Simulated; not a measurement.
Theory: DFT PBE, scalar-relativistic, plane waves, PAW, and for the lanthanide a 4f-in-core norm-conserving potential. All cells share a 770 eV cutoff and Γ-centred k meshes spaced at most about 0.3 Å⁻¹ (about 0.25 or finer for metals, 2π included). No spin polarisation.

These are static total energies at zero pressure.

Two relaxed structures of ErBi:

A.

```
CELL_PARAMETERS angstrom
0.00000 3.13831 3.13831
3.13831 0.00000 3.13831
3.13831 3.13831 0.00000
ATOMIC_POSITIONS crystal
Er 0.50000 0.50000 0.50000
Bi 0.00000 0.00000 0.00000
```

B.

```
CELL_PARAMETERS angstrom
3.86069 0.00000 0.00000
0.00000 3.86069 0.00000
0.00000 0.00000 3.86069
ATOMIC_POSITIONS crystal
Er 0.50000 0.50000 0.50000
Bi 0.00000 0.00000 0.00000
```

Question: Which is lower in energy, and by how much?

Answer: A is lower, by 278 meV/atom. A has the rock salt type, space group Fm-3m (No. 225), 30.9 Å³/atom and no gap on its mesh; B has the caesium chloride type, space group Pm-3m (No. 221), 28.8 Å³/atom and no gap. Counting all near atoms (those within 1.25 times the shortest distance at each site; a plus sign parts nearer from farther groups), A has Er 6, Bi 6 and B has Er 8+6, Bi 8+6. The lower one is the more open, so pressure narrows the difference. In A, around Er lie 6 Bi at 3.14 Å; Bi has 6 Er at 3.14 Å. In B, Er has 8 Bi at 3.34 Å and 6 Er at 3.86 Å; around Bi lie 8 Er at 3.34 Å and 6 Bi at 3.86 Å. Origin: A, reached from a Materials Project cell, among other starts; B, invented. Checks on A: no imaginary mode at Γ (other wave vectors untested).

These runs have no spin–orbit coupling, which can matter for Bi. Cells relaxed within their symmetry can be saddle points.

The lanthanide is trivalent by construction, without f bands, f moments or other valences.
